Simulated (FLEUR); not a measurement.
The system is CrB2.

```
Cr B
1.0
     2.97000    0.00000    0.00000
    -1.48500    2.57210    0.00000
     0.00000    0.00000    3.07000
Cr B
1 2
Direct
  0.00000 0.00000 0.00000
  0.66667 0.33333 0.50000
  0.33333 0.66667 0.50000
```

Base run:

| Item | Value |
| --- | --- |
| Program | FLEUR MaX-R8.1 (later development tree) |
| Functional | PBEsol |
| Potentials or basis | all-electron |
| Basis | FLAPW |
| Kmax | 4.83 1/bohr |
| k mesh | 8 × 8 × 7 |
| Occupations | fermi-dirac, width 0.05 eV |
| Spin | collinear spin, ferromagnetic start |
| Starting moments | [3.001, 0.0, 0.0] μB |
| Hubbard terms | Cr d U = 4 eV |

Its results: band gap on the k mesh none (metal or under the smearing width); net moment 2.47 μB per cell; site moments Cr +2.69; B -0.08 μB.

Problem. The run is repeated on the same cell with these changes: hubbard terms from Cr d U = 4 eV to Cr d U = 5 eV. What comes out?

Solution. Band gap on the k mesh none (metal or under the smearing width); net moment 2.66 μB per cell; site moments Cr +2.90; B -0.09 μB.

Caveats: a cell with one magnetic atom can't hold antiferromagnetic order, which such compounds often take; the U is typed as a test and isn't derived for this compound.

Run times: two timed runs behind this (PBEsol+U single point; inputs of 3 atoms) took 1.8 min of wall time each, on one thread of Arm Neoverse V1. Launch command: `inpgen -f crystal.txt -profile fastHighL; fleur_MPI`. The hosts were shared, so the times are rough.
